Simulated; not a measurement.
Input, command and steps of a relaxation.

```yaml
crystal:
  lattice:
    - [6.375494673, 3.6808935657, 7.4744489262]
    - [-6.375494673, 3.6808935657, 7.4744489262]
    - [0.0, -7.3617871314, 7.4744489262]
  atoms:
    - { symbol: Ni, position: [0.0006774492, 0.2506774492, 0.7506774492], spin: 2.0 }
    - { symbol: W, position: [0.0006774492, 0.5006774492, 0.5006774492] }
    - { symbol: W, position: [0.0006774492, 0.7506774492, 0.2506774492] }
    - { symbol: W, position: [0.2506774492, 0.0006774492, 0.7506774492] }
    - { symbol: W, position: [0.0006774492, 0.0006774492, 0.0006774492] }
    - { symbol: W, position: [0.2506774492, 0.2506774492, 0.5006774492] }
    - { symbol: W, position: [0.2506774492, 0.5006774492, 0.2506774492] }
    - { symbol: W, position: [0.5006774492, 0.7506774492, 0.7506774492] }
    - { symbol: W, position: [0.2506774492, 0.7506774492, 0.0006774492] }
    - { symbol: W, position: [0.5006774492, 0.0006774492, 0.5006774492] }
    - { symbol: W, position: [0.5006774492, 0.2506774492, 0.2506774492] }
    - { symbol: W, position: [0.7506774492, 0.5006774492, 0.7506774492] }
    - { symbol: W, position: [0.5006774492, 0.5006774492, 0.0006774492] }
    - { symbol: W, position: [0.7506774492, 0.7506774492, 0.5006774492] }
    - { symbol: W, position: [0.7506774492, 0.0006774492, 0.2506774492] }
    - { symbol: W, position: [0.7506774492, 0.2506774492, 0.0006774492] }
    - { symbol: S, position: [0.4040742748, 0.6540742748, 0.1540742748] }
    - { symbol: S, position: [0.4040742748, 0.9040742748, 0.9040742748] }
    - { symbol: S, position: [0.4040742748, 0.1540742748, 0.6540742748] }
    - { symbol: S, position: [0.6540742748, 0.4040742748, 0.1540742748] }
    - { symbol: S, position: [0.4040742748, 0.4040742748, 0.4040742748] }
    - { symbol: S, position: [0.6540742748, 0.6540742748, 0.9040742748] }
    - { symbol: S, position: [0.6540742748, 0.9040742748, 0.6540742748] }
    - { symbol: S, position: [0.9040742748, 0.1540742748, 0.1540742748] }
    - { symbol: S, position: [0.6540742748, 0.1540742748, 0.4040742748] }
    - { symbol: S, position: [0.9040742748, 0.4040742748, 0.9040742748] }
    - { symbol: S, position: [0.9040742748, 0.6540742748, 0.6540742748] }
    - { symbol: S, position: [0.1540742748, 0.9040742748, 0.1540742748] }
    - { symbol: S, position: [0.9040742748, 0.9040742748, 0.4040742748] }
    - { symbol: S, position: [0.1540742748, 0.1540742748, 0.9040742748] }
    - { symbol: S, position: [0.1540742748, 0.4040742748, 0.6540742748] }
    - { symbol: S, position: [0.1540742748, 0.6540742748, 0.4040742748] }
    - { symbol: S, position: [0.263948276, 0.513948276, 0.013948276] }
    - { symbol: S, position: [0.263948276, 0.763948276, 0.763948276] }
    - { symbol: S, position: [0.263948276, 0.013948276, 0.513948276] }
    - { symbol: S, position: [0.513948276, 0.263948276, 0.013948276] }
    - { symbol: S, position: [0.263948276, 0.263948276, 0.263948276] }
    - { symbol: S, position: [0.513948276, 0.513948276, 0.763948276] }
    - { symbol: S, position: [0.513948276, 0.763948276, 0.513948276] }
    - { symbol: S, position: [0.763948276, 0.013948276, 0.013948276] }
    - { symbol: S, position: [0.513948276, 0.013948276, 0.263948276] }
    - { symbol: S, position: [0.763948276, 0.263948276, 0.763948276] }
    - { symbol: S, position: [0.763948276, 0.513948276, 0.513948276] }
    - { symbol: S, position: [0.013948276, 0.763948276, 0.013948276] }
    - { symbol: S, position: [0.763948276, 0.763948276, 0.263948276] }
    - { symbol: S, position: [0.013948276, 0.013948276, 0.763948276] }
    - { symbol: S, position: [0.013948276, 0.263948276, 0.513948276] }
    - { symbol: S, position: [0.013948276, 0.513948276, 0.263948276] }
  host:
    lattice:
      - [1.5938736683, 0.9202233914, 7.4744489262]
      - [-1.5938736683, 0.9202233914, 7.4744489262]
      - [0.0, -1.8404467828, 7.4744489262]
    atoms:
      - { symbol: W, position: [0.0006774492, 0.0006774492, 0.0006774492] }
      - { symbol: S, position: [0.4040742748, 0.4040742748, 0.4040742748] }
      - { symbol: S, position: [0.263948276, 0.263948276, 0.263948276] }
basis:
  ecutwfc: 420
  xc_grid: 2
kpoints:
  mp_grid: { grid: [2, 2, 2], shift: [0.5, 0.5, 0.5] }
hamiltonian:
  xc: pbe
scf:
  occupations: { method: gaussian, width: 0.01 }
output:
  forces: true
  stress: false
  eigenvalues: true
  populations: true
  charged_corrections:
    defect_position: [0.00067745, 0.25067745, 0.75067745]
    epsilon: [[11.5894, 0.0, 0.0], [0.0, 11.5894, 0.0], [0.0, 0.0, 3.2073]]
  write_density: true
  write_potential: true
  elf: true
  volumetric_format: npy
magnetization:
  spin_polarized: true
relax:
  adjacent_minimum: "off"
  f_tol: 0.025
  max_steps: 45
```

```bash
dft run input.yaml --threads 4 --pin off --max-ram 6144MiB --backend cpu --events-out ev --progress --plain --runs-dir out
```

These are results of an electronic-structure code, DFT PBE, scalar-relativistic, plane waves, PAW, not measurements.

The cell holds a point defect: Ni on a W site (a), neutral.

Of 4 frames 4 are shown, positions in Å and forces in eV/Å; the SCF threshold varies from step to step. The mark taken_back stands on steps that the optimiser undid.

```xyz
48
Lattice="6.3755 3.6809 7.4744 -6.3755 3.6809 7.4744 0.0000 -7.3618 7.4744" Properties=species:S:1:pos:R:3:forces:R:3 pbc="T T T" step=1 free_energy_over_end_meV_per_atom=1.57
Ni   -1.5939   -4.6011    7.4896    0.0000    0.0000    0.0015
W    -3.1877   -1.8404    7.4896    0.1860    0.3138   -0.0005
W    -4.7816    0.9202    7.4896   -0.0492   -0.0284   -0.0014
W     1.5939   -4.6011    7.4896    0.1788   -0.3180   -0.0005
W     0.0000    0.0000    0.0152    0.3648    0.0041   -0.0005
W     0.0000   -1.8404    7.4896   -0.1860    0.3138   -0.0005
W    -1.5939    0.9202    7.4896    0.0000    0.0489   -0.0018
W    -1.5939   -0.9202   14.9641    0.0000    0.0568   -0.0014
W    -3.1877    3.6809    7.4896    0.0423   -0.0244   -0.0018
W     3.1877   -1.8404    7.4896   -0.0629   -0.0363    0.0021
W     1.5939    0.9202    7.4896    0.0492   -0.0284   -0.0014
W     1.5939   -0.9202   14.9641   -0.1788   -0.3180   -0.0005
W     0.0000    3.6809    7.4896   -0.0423   -0.0244   -0.0018
W     0.0000    1.8404   14.9641    0.0629   -0.0363    0.0021
W     4.7816    0.9202    7.4896    0.0000    0.0727    0.0021
W     3.1877    3.6809    7.4896   -0.3648    0.0041   -0.0005
S    -1.5939    2.7607    9.0607    0.0000    0.0000    0.0319
S    -3.1877   -1.8404   16.5351    0.0068   -0.0089   -0.0190
S     1.5939   -2.7607    9.0607   -0.0614   -0.0354   -0.0074
S     1.5939    2.7607    9.0607   -0.0111   -0.0014   -0.0190
S     0.0000    0.0000    9.0607   -0.0043    0.0103   -0.0190
S     0.0000   -1.8404   16.5351   -0.0068   -0.0089   -0.0190
S    -1.5939    0.9202   16.5351    0.0000   -0.0119    0.0113
S     4.7816    2.7607    9.0607    0.0000    0.0708   -0.0074
S     3.1877    0.0000    9.0607   -0.0103    0.0060    0.0113
S     3.1877   -1.8404   16.5351   -0.1218   -0.0703   -0.3389
S     1.5939    0.9202   16.5351    0.0614   -0.0354   -0.0074
S    -4.7816    2.7607    9.0607    0.0111   -0.0014   -0.0190
S     0.0000    3.6809   16.5351    0.0103    0.0060    0.0113
S     0.0000   -5.5213    9.0607    0.1218   -0.0703   -0.3389
S    -1.5939   -2.7607    9.0607    0.0000    0.1407   -0.3389
S    -3.1877    0.0000    9.0607    0.0043    0.0103   -0.0190
S    -1.5939    2.7607    5.9186    0.0000    0.0000   -0.0325
S    -3.1877   -1.8404   13.3931    0.0074   -0.0102    0.0194
S     1.5939   -2.7607    5.9186   -0.0630   -0.0364    0.0077
S     1.5939    2.7607    5.9186   -0.0125   -0.0013    0.0194
S     0.0000    0.0000    5.9186   -0.0051    0.0115    0.0194
S     0.0000   -1.8404   13.3931   -0.0074   -0.0102    0.0194
S    -1.5939    0.9202   13.3931    0.0000   -0.0138   -0.0109
S     4.7816    2.7607    5.9186    0.0000    0.0728    0.0077
S     3.1877    0.0000    5.9186   -0.0119    0.0069   -0.0109
S     3.1877   -1.8404   13.3931   -0.1225   -0.0707    0.3391
S     1.5939    0.9202   13.3931    0.0630   -0.0364    0.0077
S    -4.7816    2.7607    5.9186    0.0125   -0.0013    0.0194
S     0.0000    3.6809   13.3931    0.0119    0.0069   -0.0109
S     0.0000   -5.5213    5.9186    0.1225   -0.0707    0.3391
S    -1.5939   -2.7607    5.9186    0.0000    0.1415    0.3391
S    -3.1877    0.0000    5.9186    0.0051    0.0115    0.0194
48
Lattice="6.3755 3.6809 7.4744 -6.3755 3.6809 7.4744 0.0000 -7.3618 7.4744" Properties=species:S:1:pos:R:3:forces:R:3 pbc="T T T" step=2 free_energy_over_end_meV_per_atom=3.01 taken_back
Ni   -1.5939   -4.6011    7.4897    0.0000    0.0000    0.0017
W    -3.1945   -1.7593    7.4896    0.0920   -0.4246   -0.0004
W    -4.7795    0.9215    7.4896    0.2050    0.1183    0.0009
W     1.6675   -4.6359    7.4896   -0.4136    0.1326   -0.0004
W     0.0669   -0.0464    0.0152   -0.3217    0.2919   -0.0004
W     0.0067   -1.7593    7.4896   -0.0920   -0.4246   -0.0004
W    -1.5939    0.9543    7.4895    0.0000   -0.1249    0.0000
W    -1.5939   -0.9227   14.9640    0.0000   -0.2367    0.0009
W    -3.1582    3.6639    7.4895   -0.1081    0.0624    0.0000
W     3.1806   -1.8446    7.4898    0.1083    0.0626    0.0005
W     1.5917    0.9215    7.4896   -0.2050    0.1183    0.0009
W     1.5202   -0.9550   14.9641    0.4136    0.1326   -0.0004
W    -0.0295    3.6639    7.4895    0.1081    0.0624    0.0000
W     0.0071    1.8363   14.9643   -0.1083    0.0626    0.0005
W     4.7816    0.9285    7.4898    0.0000   -0.1251    0.0005
W     3.1208    3.6345    7.4896    0.3217    0.2919   -0.0004
S    -1.5939    2.7607    9.0939    0.0000    0.0000   -0.2235
S    -3.1459   -1.8732   16.5532   -0.0968    0.1528   -0.0709
S     1.5761   -2.7709    9.0416    0.0205    0.0119    0.1288
S     1.5446    2.7408    9.0788    0.1807    0.0074   -0.0709
S    -0.0075    0.0526    9.0788    0.0840   -0.1602   -0.0709
S    -0.0418   -1.8732   16.5532    0.0968    0.1528   -0.0709
S    -1.5939    0.9185   16.5329    0.0000    0.0756    0.0402
S     4.7816    2.7812    9.0416    0.0000   -0.0237    0.1288
S     3.1863    0.0008    9.0585    0.0655   -0.0378    0.0402
S     3.1441   -1.8656   16.4799    0.0442    0.0255    0.1957
S     1.6116    0.9100   16.5161   -0.0205    0.0119    0.1288
S    -4.7323    2.7408    9.0788   -0.1807    0.0074   -0.0709
S     0.0015    3.6817   16.5329   -0.0655   -0.0378    0.0402
S     0.0436   -5.5465    9.0054   -0.0442    0.0255    0.1957
S    -1.5939   -2.7103    9.0054    0.0000   -0.0511    0.1957
S    -3.1803    0.0526    9.0788   -0.0840   -0.1602   -0.0709
S    -1.5939    2.7607    5.8850    0.0000    0.0000    0.2217
S    -3.1459   -1.8732   13.3748   -0.0978    0.1526    0.0706
S     1.5761   -2.7710    5.9378    0.0193    0.0112   -0.1293
S     1.5445    2.7408    5.9004    0.1810    0.0084    0.0706
S    -0.0075    0.0526    5.9004    0.0833   -0.1610    0.0706
S    -0.0419   -1.8732   13.3748    0.0978    0.1526    0.0706
S    -1.5939    0.9185   13.3955    0.0000    0.0747   -0.0392
S     4.7816    2.7812    5.9378    0.0000   -0.0223   -0.1293
S     3.1863    0.0008    5.9211    0.0647   -0.0374   -0.0392
S     3.1441   -1.8656   13.4484    0.0437    0.0252   -0.1962
S     1.6117    0.9099   13.4122   -0.0193    0.0112   -0.1293
S    -4.7323    2.7408    5.9004   -0.1810    0.0084    0.0706
S     0.0015    3.6817   13.3955   -0.0647   -0.0374   -0.0392
S     0.0436   -5.5465    5.9739   -0.0437    0.0252   -0.1962
S    -1.5939   -2.7103    5.9739    0.0000   -0.0504   -0.1962
S    -3.1803    0.0526    5.9004   -0.0833   -0.1610    0.0706
48
Lattice="6.3755 3.6809 7.4744 -6.3755 3.6809 7.4744 0.0000 -7.3618 7.4744" Properties=species:S:1:pos:R:3:forces:R:3 pbc="T T T" step=3 free_energy_over_end_meV_per_atom=0.00
Ni   -1.5939   -4.6011    7.4897    0.0000    0.0000    0.0012
W    -3.1867   -1.8079    7.4896    0.0088   -0.0097   -0.0001
W    -4.7819    0.9201    7.4896    0.0245    0.0141   -0.0001
W     1.6215   -4.6183    7.4896   -0.0128   -0.0028   -0.0001
W     0.0287   -0.0154    0.0152   -0.0040    0.0124   -0.0001
W    -0.0010   -1.8079    7.4896   -0.0088   -0.0097   -0.0001
W    -1.5939    0.9291    7.4895    0.0000    0.0262   -0.0002
W    -1.5939   -0.9199   14.9641    0.0000   -0.0282   -0.0001
W    -3.1801    3.6765    7.4895    0.0227   -0.0131   -0.0002
W     3.1823   -1.8436    7.4898    0.0205    0.0119    0.0001
W     1.5941    0.9201    7.4896   -0.0245    0.0141   -0.0001
W     1.5662   -0.9374   14.9641    0.0128   -0.0028   -0.0001
W    -0.0077    3.6765    7.4895   -0.0227   -0.0131   -0.0002
W     0.0054    1.8373   14.9642   -0.0205    0.0119    0.0001
W     4.7816    0.9265    7.4898    0.0000   -0.0237    0.0001
W     3.1591    3.6655    7.4896    0.0040    0.0124   -0.0001
S    -1.5939    2.7607    9.0676    0.0000    0.0000   -0.0150
S    -3.1737   -1.8494   16.5410    0.0066    0.0104   -0.0031
S     1.5818   -2.7676    9.0549   -0.0014   -0.0008    0.0108
S     1.5791    2.7530    9.0665    0.0057   -0.0109   -0.0031
S    -0.0007    0.0167    9.0665    0.0123    0.0006   -0.0031
S    -0.0141   -1.8494   16.5410   -0.0066    0.0104   -0.0031
S    -1.5939    0.9216   16.5351    0.0000    0.0103   -0.0007
S     4.7816    2.7746    9.0549    0.0000    0.0017    0.0108
S     3.1889   -0.0007    9.0606    0.0089   -0.0052   -0.0007
S     3.1677   -1.8520   16.5070   -0.0016   -0.0009   -0.0115
S     1.6060    0.9132   16.5293    0.0014   -0.0008    0.0108
S    -4.7668    2.7530    9.0665   -0.0057   -0.0109   -0.0031
S    -0.0012    3.6802   16.5351   -0.0089   -0.0052   -0.0007
S     0.0200   -5.5329    9.0325    0.0016   -0.0009   -0.0115
S    -1.5939   -2.7375    9.0325    0.0000    0.0019   -0.0115
S    -3.1870    0.0167    9.0665   -0.0123    0.0006   -0.0031
S    -1.5939    2.7607    5.9114    0.0000    0.0000    0.0147
S    -3.1737   -1.8495   13.3871    0.0066    0.0104    0.0031
S     1.5817   -2.7677    5.9245   -0.0016   -0.0010   -0.0107
S     1.5790    2.7530    5.9127    0.0057   -0.0109    0.0031
S    -0.0008    0.0167    5.9127    0.0123    0.0005    0.0031
S    -0.0141   -1.8495   13.3871   -0.0066    0.0104    0.0031
S    -1.5939    0.9215   13.3933    0.0000    0.0102    0.0009
S     4.7816    2.7747    5.9245    0.0000    0.0019   -0.0107
S     3.1889   -0.0007    5.9189    0.0088   -0.0051    0.0009
S     3.1677   -1.8520   13.4213   -0.0019   -0.0011    0.0113
S     1.6060    0.9132   13.3990    0.0016   -0.0010   -0.0107
S    -4.7668    2.7530    5.9127   -0.0057   -0.0109    0.0031
S    -0.0011    3.6802   13.3933   -0.0088   -0.0051    0.0009
S     0.0200   -5.5329    5.9468    0.0019   -0.0011    0.0113
S    -1.5939   -2.7375    5.9468    0.0000    0.0021    0.0113
S    -3.1870    0.0167    5.9127   -0.0123    0.0005    0.0031
48
Lattice="6.3755 3.6809 7.4744 -6.3755 3.6809 7.4744 0.0000 -7.3618 7.4744" Properties=species:S:1:pos:R:3:forces:R:3 pbc="T T T" step=4 free_energy_over_end_meV_per_atom=0.00
Ni   -1.5939   -4.6011    7.4898    0.0000    0.0000    0.0009
W    -3.1870   -1.8082    7.4896    0.0040   -0.0012    0.0000
W    -4.7817    0.9202    7.4896    0.0044    0.0026    0.0000
W     1.6214   -4.6179    7.4896   -0.0030   -0.0029    0.0000
W     0.0283   -0.0155    0.0152    0.0010    0.0041    0.0000
W    -0.0008   -1.8082    7.4896   -0.0040   -0.0012    0.0000
W    -1.5939    0.9298    7.4895    0.0000    0.0048    0.0000
W    -1.5939   -0.9201   14.9641    0.0000   -0.0051    0.0000
W    -3.1795    3.6761    7.4895    0.0042   -0.0024    0.0000
W     3.1831   -1.8431    7.4898   -0.0001   -0.0001    0.0000
W     1.5940    0.9202    7.4896   -0.0044    0.0026    0.0000
W     1.5663   -0.9370   14.9641    0.0030   -0.0029    0.0000
W    -0.0083    3.6761    7.4895   -0.0042   -0.0024    0.0000
W     0.0046    1.8378   14.9643    0.0001   -0.0001    0.0000
W     4.7816    0.9256    7.4898    0.0000    0.0001    0.0000
W     3.1594    3.6654    7.4896   -0.0010    0.0041    0.0000
S    -1.5939    2.7607    9.0672    0.0000    0.0000   -0.0019
S    -3.1733   -1.8489   16.5407    0.0004    0.0022    0.0000
S     1.5822   -2.7674    9.0554   -0.0009   -0.0005    0.0019
S     1.5793    2.7523    9.0662    0.0017   -0.0015    0.0000
S    -0.0001    0.0168    9.0662    0.0021   -0.0007    0.0000
S    -0.0145   -1.8489   16.5407   -0.0004    0.0022    0.0000
S    -1.5939    0.9222   16.5352    0.0000    0.0019   -0.0001
S     4.7816    2.7742    9.0554    0.0000    0.0011    0.0019
S     3.1894   -0.0010    9.0608    0.0017   -0.0010   -0.0001
S     3.1676   -1.8521   16.5063    0.0000    0.0000   -0.0013
S     1.6056    0.9135   16.5298    0.0009   -0.0005    0.0019
S    -4.7671    2.7523    9.0662   -0.0017   -0.0015    0.0000
S    -0.0017    3.6799   16.5352   -0.0017   -0.0010   -0.0001
S     0.0201   -5.5330    9.0319    0.0000    0.0000   -0.0013
S    -1.5939   -2.7374    9.0319    0.0000    0.0000   -0.0013
S    -3.1877    0.0168    9.0662   -0.0021   -0.0007    0.0000
S    -1.5939    2.7607    5.9116    0.0000    0.0000    0.0017
S    -3.1733   -1.8489   13.3874    0.0004    0.0023    0.0000
S     1.5821   -2.7675    5.9240   -0.0010   -0.0006   -0.0018
S     1.5793    2.7523    5.9130    0.0018   -0.0015    0.0000
S    -0.0001    0.0168    5.9130    0.0022   -0.0008    0.0000
S    -0.0145   -1.8489   13.3874   -0.0004    0.0023    0.0000
S    -1.5939    0.9221   13.3932    0.0000    0.0020    0.0002
S     4.7816    2.7743    5.9240    0.0000    0.0011   -0.0018
S     3.1894   -0.0010    5.9188    0.0017   -0.0010    0.0002
S     3.1676   -1.8521   13.4220   -0.0001   -0.0001    0.0011
S     1.6056    0.9134   13.3985    0.0010   -0.0006   -0.0018
S    -4.7671    2.7523    5.9130   -0.0018   -0.0015    0.0000
S    -0.0017    3.6799   13.3932   -0.0017   -0.0010    0.0002
S     0.0201   -5.5330    5.9475    0.0001   -0.0001    0.0011
S    -1.5939   -2.7374    5.9475    0.0000    0.0002    0.0011
S    -3.1877    0.0168    5.9130   -0.0022   -0.0008    0.0000
```

Time: 5.8 min on 4 threads of Arm Neoverse V2, on a shared host, peak memory 4.6 GiB.

Spin-orbit coupling is left out, which matters for the bands of heavy elements.